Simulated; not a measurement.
**YCuTe2: an axial (c/a) deformation path**

One table from this session's results is given with a row withheld; the runs are named, their logs left out.

Computed with an electronic-structure code (DFT PBE, scalar-relativistic, plane waves, PAW, unless a step's input says otherwise).

1 further run of the same task is left out (set aside as unsound or not needed).

### The structure to begin with

Symmetry: P3m1, No. 156, trigonal system. The conventional cell has a = 4.358 Å, b = 4.358 Å, c = 6.901 Å, α = 90.00°, β = 90.00°, γ = 120.00°. Around Y (site symmetry 3m) lie 6 Te at 3.03 to 3.15 Å. Around Cu (site symmetry 3m) lie 4 Te at 2.61 to 2.62 Å. Te (site symmetry 3m) has 1 Cu at 2.62 Å and 3 Y at 3.03 Å as nearest neighbours. Te (site symmetry 3m) has 3 Cu at 2.61 Å and 3 Y at 3.15 Å as nearest neighbours.

As a file:

```cif
data_structure
_symmetry_space_group_name_H-M 'P 1'
_symmetry_Int_Tables_number 1
_cell_length_a 4.3582
_cell_length_b 4.3582
_cell_length_c 6.9006
_cell_angle_alpha 90.000
_cell_angle_beta 90.000
_cell_angle_gamma 120.000
_cell_volume 113.51
loop_
_atom_site_label
_atom_site_type_symbol
_atom_site_fract_x
_atom_site_fract_y
_atom_site_fract_z
_atom_site_occupancy
Y1 Y 0.00000 0.00000 0.99056 1
Cu1 Cu 0.33333 0.66667 0.36533 1
Te1 Te 0.33333 0.66667 0.74514 1
Te2 Te 0.66667 0.33333 0.26497 1
```

It goes back to an entry of the Materials Project, which need not be the stable form.

No relaxation comes first: the listed cell is the starting point.

The first run:

Input file input.yaml:

```yaml
crystal:
  lattice:
    - [4.3582038141, 0.0, 0.0]
    - [-2.1791019071, 3.7743152179, 0.0]
    - [0.0, 0.0, 6.9005690017]
  atoms:
    - { symbol: "Y", position: [0.0, 1.0, 0.990561] }
    - { symbol: Cu, position: [0.3333333333, 0.6666666667, 0.365326] }
    - { symbol: Te, position: [0.3333333333, 0.6666666667, 0.745139] }
    - { symbol: Te, position: [0.6666666667, 0.3333333333, 0.264974] }
basis:
  ecutwfc: 420
kpoints:
  mp_grid: { grid: [12, 12, 6] }
hamiltonian:
  xc: pbe
scf:
  occupations: { method: gaussian, width: 0.05 }
output:
  forces: true
  stress: true
  eigenvalues: true
```

Steps of the session up to this table: Zero of the scan; ρ = 0.850; Point ρ = 1.200; At ρ = 0.920; ρ = 1.100; At ρ = 0.960.

One table of the session follows, with a row left open; its other results are not shown here.

The scan, with free energies counted from the undisturbed cell:

```
    ρ  ΔE (meV/atom)  pressure (GPa)  gap on the mesh (eV)
0.850          113.7             1.5                  0.22
0.920           30.0             0.6                  0.43
0.960              ?               ?                     ?
1.000            0.0             0.3                  0.58
1.100           34.4             0.7                  0.20
1.200          127.0             1.6                  0.00
```

**Question.** Estimate the row for ρ = 0.960.

Worked estimate for «ΔE (meV/atom)». A straight line through the neighbours (0.920, 30.0) and (1.000, 0.0) gives 30.0 + (0.0 − 30.0) × (0.960 − 0.920) / (1.000 − 0.920) = 15.0; a parabola fitted to 4 rows on both sides gives 7.9.

As computed: ΔE (meV/atom): 7.5; pressure (GPa): 0.3; gap on the mesh (eV): 0.55. In «ΔE (meV/atom)» the line misses by +7.5 and the parabola by +0.4.

Where the gap reads zero, the mesh chosen for the insulator is on the coarse side.

Timing: 6 of the runs behind this (PBE single point; inputs of 4 atoms) took 13 to 16 s of wall time each (median 15 s), on one thread (processor not recorded). The program was a development build.
